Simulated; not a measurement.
Computed with DFT PBE, scalar-relativistic, plane waves, PAW. Settings: cutoff 420 eV, Γ-centred meshes spaced at most about 0.3 Å⁻¹ (2π included), Gaussian smearing. No spin polarisation in the final relaxations.

These are static total energies at zero pressure.

Two forms of LuF₃ were relaxed alike.

1.

```
Lu F
1.0
     3.92653    0.00000    0.00000
    -1.96327    3.40047    0.00000
     0.00000    0.00000    4.30942
Lu F
1 3
Direct
  0.00000 0.00000 0.50000
  0.33333 0.66667 0.60468
  0.66667 0.33333 0.39532
  0.00000 0.00000 0.00000
```

2.

```
Lu F
1.0
     4.02396    0.00000    0.00000
    -2.01198    3.48485    0.00000
     0.00000    0.00000    4.30019
Lu F
1 3
Direct
  0.00000 0.00000 0.00000
  0.33333 0.66667 0.00000
  0.66667 0.33333 0.00000
  0.00000 0.00000 0.50000
```

Question: Which would you expect to be lower, and how large is the difference?

Answer: Cell 1 is lower, by 31 meV/atom. Cell 1 has space group P-3m1 (No. 164), 14.4 Å³/atom and a gap of 6.74 eV on its mesh; cell 2 has the anti-Li3N type, space group P6/mmm (No. 191), 15.1 Å³/atom and a gap of 6.18 eV. The denser one is the lower, and pressure would at first widen the difference. In cell 1, around Lu lie 2 F at 2.15 Å and 6 F at 2.31 Å; F on a site of symmetry 3m is surrounded by 3 Lu at 2.31 Å, 3 F at 2.44 Å and 3 F at 2.84 Å; F on a site of symmetry -3m has 2 Lu at 2.15 Å and 6 F at 2.84 Å. In cell 2, around Lu lie 2 F at 2.15 Å and 6 F at 2.32 Å; around F on a site of symmetry -6m2 lie 3 Lu at 2.32 Å and 3 F at 2.32 Å; F on a site of symmetry 6/mmm is surrounded by 2 Lu at 2.15 Å. Origin: cell 1 is a Materials Project cell, relaxed; cell 2 was invented.

Kohn–Sham gaps at this level usually fall short of measured ones. Cells relaxed within their symmetry can be saddle points; a later kick test found a lower structure for LuF3 P6/mmm.

Of two of the runs behind this (PBE cell relaxation; inputs of 4 atoms), the shorter needed 10 s of wall time and the longer 12 s, on one thread of Arm Neoverse V1. Launch command: `dft run input.yaml --threads 1 --pin off --max-ram 2560MiB --backend cpu --events-out ev --progress --plain --runs-dir out`. The hosts were shared, and the program was a development build.
